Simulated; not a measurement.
A plane-wave DFT run (scalar-relativistic PAW potentials unless the input names others): input and command.

```yaml
crystal:
  lattice:
    - [3.892379056, -3.808932129, -0.0165761235]
    - [3.819825056, 3.735015129, -0.0106992495]
    - [-3.7698263705, 0.0397371996, 4.9077602877]
  atoms:
    - { symbol: Na, position: [0.3771439521, 0.6202822215, 0.256524741] }
    - { symbol: Na, position: [0.6204673373, 0.3743519749, 0.7426996806] }
    - { symbol: Bi, position: [0.8833465413, 0.1185285133, 0.2525523189] }
    - { symbol: Bi, position: [0.1172836817, 0.8844585749, 0.7490933682] }
    - { symbol: O, position: [0.8630652593, 0.7200963314, 0.2532642338] }
    - { symbol: O, position: [0.2820386473, 0.1380994075, 0.2469011943] }
    - { symbol: O, position: [0.1368875042, 0.2799032938, 0.7484996162] }
    - { symbol: O, position: [0.7197646532, 0.8642800155, 0.7504626986] }
basis:
  ecutwfc: 420
kpoints:
  mp_grid: { grid: [3, 3, 3] }
hamiltonian:
  xc: pbesol
scf:
  occupations: { method: gaussian, width: 0.02 }
output:
  forces: true
  eigenvalues: true
  stress: true
magnetization:
  spin_polarized: true
```

```bash
dft run input.yaml --threads 1 --pin off --max-ram 2560MiB --backend cpu --events-out ev --progress --plain --runs-dir out
```

Abridged log:
```
Pseudopotentials: kind: paw
Pseudopotential: Na, paw, valence charge 9, recommended cutoff 420 eV (normal)
Pseudopotential: Bi, paw, valence charge 15, recommended cutoff 420 eV (normal)
Pseudopotential: O, paw, valence charge 6, recommended cutoff 420 eV (normal)
Functional definition: PBEsol
Crystal: 8 atoms, lattice volume = 142.367 Å³
Basis set: ecut = 420 eV, 2785 PW (Γ), exchange–correlation on 80×72×90 points (8 copies of the dense FFT grid, shifted against one another)
Bands: 44, of which v1, the nominal top of the filled ones, is band 36 counted from 1 (35 counted from 0)
Symmetry: 1 space group operations
Space group: P1 (ITA 1), of the structure as read, at distance tolerance 5.2e-5 Å
k-points: 14 of 27 (time reversal used)
Initial density: superposition of atomic densities (chi_scale 0.1, normalization cell, long waves kept (reshape's long-wave potential 0.03 eV rms))
Initial wavefunctions: pseudopotential atomic-orbital guess
Functional: x = pbesol(κ = 0.804, μ = 0.12345679), c = pbesol(β = 0.046)
SCF iter   1: F=—  HF=-29681.695721 eV  |F-HF|=—  |Δ(HF+E_count)|=         —  Δρ=3.30e-2 (↑3.30e-2 ↓3.30e-2) dr2=5.14e0  dr2_m=0.00e0  M=0.000 μB ∫|m|=0.000 μB  β_m=0.30  ethr=3.10e-3  ⟨swp⟩=6.1  Hψ=2444  notcnv=0
spin=Collinear: Resta preconditioning applied to the charge; magnetization (m = ρ↑ − ρ↓) channel mixes plain (no charge-response kernel on spin).
SCF iter   2: F=—  HF=-29680.452297 eV  |F-HF|=—  |Δ(HF+E_count)|=    1.24e0  Δρ=1.97e-2 (↑1.97e-2 ↓1.97e-2) dr2=2.28e0  dr2_m=0.00e0  M=0.000 μB ∫|m|=0.000 μB  β_m=0.53  ethr=3.10e-3  ⟨swp⟩=2.0  Hψ=1284  notcnv=0  defer=32
SCF iter   3: F=—  HF=-29678.754661 eV  |F-HF|=—  |Δ(HF+E_count)|=    1.70e0  Δρ=1.62e-2 (↑7.30e-3 ↓1.62e-2) dr2=5.50e-1  dr2_m=5.48e-2  M=0.755 μB ∫|m|=0.755 μB  ethr=3.10e-3  ⟨swp⟩=2.6  Hψ=1151  notcnv=0  defer=32
Mixer restart at iter 3: flushing history
SCF iter   4: F=—  HF=-29679.603421 eV  |F-HF|=—  |Δ(HF+E_count)|=         —  Δρ=1.32e-2 (↑1.32e-2 ↓6.86e-3) dr2=3.74e-1  dr2_m=4.33e-2  M=0.000 μB ∫|m|=0.096 μB  β_m=0.53  ethr=7.64e-4  ⟨swp⟩=4.0  Hψ=2143  notcnv=0  defer=49
SCF iter   5: F=—  HF=-29679.554316 eV  |F-HF|=—  |Δ(HF+E_count)|=   4.91e-2  Δρ=6.15e-3 (↑3.92e-3 ↓6.15e-3) dr2=1.52e-1  dr2_m=1.17e-2  M=0.000 μB ∫|m|=0.060 μB  β_m=0.56  ethr=5.20e-4  ⟨swp⟩=2.0  Hψ=1866  notcnv=0  defer=61
Mixer restart at iter 5: flushing history
SCF iter   6: F=—  HF=-29679.537006 eV  |F-HF|=—  |Δ(HF+E_count)|=         —  Δρ=2.78e-3 (↑2.78e-3 ↓2.78e-3) dr2=4.43e-2  dr2_m=0.00e0  M=0.000 μB ∫|m|=0.000 μB  β_m=0.56  ethr=2.11e-4  ⟨swp⟩=6.4  Hψ=1634  notcnv=0  defer=27
SCF iter   7: F=—  HF=-29679.530341 eV  |F-HF|=—  |Δ(HF+E_count)|=   6.66e-3  Δρ=1.56e-3 (↑1.56e-3 ↓1.56e-3) dr2=2.05e-2  dr2_m=0.00e0  M=0.000 μB ∫|m|=0.000 μB  β_m=0.60  ethr=6.15e-5  ⟨swp⟩=2.0  Hψ=938  notcnv=0  defer=29
SCF iter   8: F=—  HF=-29679.527891 eV  |F-HF|=—  |Δ(HF+E_count)|=   2.45e-3  Δρ=1.08e-3 (↑1.08e-3 ↓1.08e-3) dr2=6.87e-3  dr2_m=0.00e0  M=0.000 μB ∫|m|=0.000 μB  β_m=0.64  ethr=2.84e-5  ⟨swp⟩=2.0  Hψ=840  notcnv=0  defer=29
SCF iter   9: F=—  HF=-29679.527127 eV  |F-HF|=—  |Δ(HF+E_count)|=   7.64e-4  Δρ=3.55e-4 (↑3.55e-4 ↓3.55e-4) dr2=7.22e-4  dr2_m=0.00e0  M=0.000 μB ∫|m|=0.000 μB  β_m=0.53  ethr=9.54e-6  ⟨swp⟩=2.0  Hψ=838  notcnv=0  defer=29
SCF iter  10: F=—  HF=-29679.527050 eV  |F-HF|=—  |Δ(HF+E_count)|=   7.78e-5  Δρ=1.18e-4 (↑1.18e-4 ↓1.18e-4) dr2=6.45e-5  dr2_m=0.00e0  M=0.000 μB ∫|m|=0.000 μB  β_m=0.72  ethr=1.00e-6  ⟨swp⟩=2.0  Hψ=732  notcnv=0  defer=29
SCF iter  11: F=—  HF=-29679.527107 eV  |F-HF|=—  |Δ(HF+E_count)|=   5.73e-5  Δρ=5.17e-5 (↑5.17e-5 ↓5.17e-5) dr2=1.50e-5  dr2_m=0.00e0  M=0.000 μB ∫|m|=0.000 μB  β_m=0.57  ethr=8.96e-8  ⟨swp⟩=2.0  Hψ=783  notcnv=0  defer=29
SCF iter  12: F=—  HF=-29679.527106 eV  |F-HF|=—  |Δ(HF+E_count)|=   7.80e-7  Δρ=1.18e-5 (↑1.18e-5 ↓1.18e-5) dr2=6.74e-7  dr2_m=0.00e0  M=0.000 μB ∫|m|=0.000 μB  β_m=0.64  ethr=2.08e-8  ⟨swp⟩=2.0  Hψ=737  notcnv=0  defer=29
SCF iter  13: F=—  HF=-29679.527106 eV  |F-HF|=—  |Δ(HF+E_count)|=   4.04e-7  Δρ=4.65e-6 (↑4.65e-6 ↓4.65e-6) dr2=1.17e-7  dr2_m=0.00e0  M=0.000 μB ∫|m|=0.000 μB  β_m=0.82  ethr=9.36e-10  ⟨swp⟩=2.0  Hψ=759  notcnv=0  defer=29
SCF iter  14: F=—  HF=-29679.527107 eV  |F-HF|=—  |Δ(HF+E_count)|=   1.33e-7  Δρ=4.62e-6 (↑4.62e-6 ↓4.62e-6) dr2=1.21e-7  dr2_m=0.00e0  M=0.000 μB ∫|m|=0.000 μB  β_m=0.62  ethr=1.39e-10  ⟨swp⟩=10.0  Hψ=2375  notcnv=0
SCF iter  15: F=-29679.527107 eV  HF=-29679.527107 eV  |F-HF|=2.40e-10  |Δ(HF+E_count)|=   1.77e-8  Δρ=8.10e-7 (↑8.10e-7 ↓8.10e-7) dr2=3.29e-9  dr2_m=0.00e0  M=0.000 μB ∫|m|=0.000 μB  ethr=1.39e-10  ⟨swp⟩=2.1  Hψ=1915  notcnv=0
SCF 1 converged in 15 iterations: F = -29679.527107 eV  dr2 = 3.29e-9
SCF converged after 15 iterations
Magnetization: 0.0000 μB (36.0000 up, 36.0000 down)
Absolute magnetization: 0.0000 μB (∫|ρ↑−ρ↓|)
Spin contamination: 0.0000 ħ² per cell (⟨S²⟩ above its minimum at these occupations)
Per-site moments (μB) at R_I (Å): [(0.0, 1.02205747), (0.0, 1.02329173), (0.0, 0.88105728), (0.0, 0.87423263), (0.0, 0.88105728), (0.0, 0.90439546), (0.0, 0.87423263), (0.0, 0.89672447)]
Free energy (F): -29679.527107 eV
Harris-Foulkes:  -29679.527107 eV  (|F-HF|=2.40e-10)
Internal energy: -29679.527107 eV  (E = F + TS)
E sigma→0 (E₀):  -29679.527107 eV
Fermi energy:    6.586469 eV
--- Forces (eV/Å), atoms counted from 1 ---
  atom   1  Na     0.03730188     0.05184347    -0.04884096
  atom   2  Na    -0.00351994    -0.04289256     0.06218873
  atom   3  Bi     0.32778712    -1.47367654    -0.19965474
  atom   4  Bi    -0.43109331     1.25430995     0.16451486
  atom   5  O      0.15855562     0.13138039     0.33605972
  atom   6  O     -0.40799383     0.38206036    -0.33502631
  atom   7  O      0.02084985    -0.01734855    -0.39961204
  atom   8  O      0.29811453    -0.28567124     0.42037487
--- Stress (GPa, compression-positive) ---
       -8.290358       1.269351       1.529418
        1.269351      -7.014312      -0.246435
        1.529418      -0.246435     -10.063476
  P = ⅓ Tr σ = -8.4560 GPa (-84.560 kbar)
```

Apart from outputs and empty bands, the input differs from a reference run on usual settings in kpoints.mp_grid.grid: [6, 6, 6] → [3, 3, 3]; magnetization: not typed → {"spin_polarized": true}. The reference, at the same geometry (not necessarily relaxed), gave pressure -8.42 GPa, largest force 1.553 eV/Å, gap on the mesh 1.16 eV. This run converged in 15 SCF iterations (reference: 9) with an energy at zero smearing 3.51 meV/atom below the reference's, pressure -8.46 GPa, largest force 1.523 eV/Å, gap on the mesh 1.96 eV. Its k mesh is looser than usual, and the result moved.

It took 18 s on 1 thread of Arm Neoverse V1, with other jobs on the host, peak memory 0.41 GiB.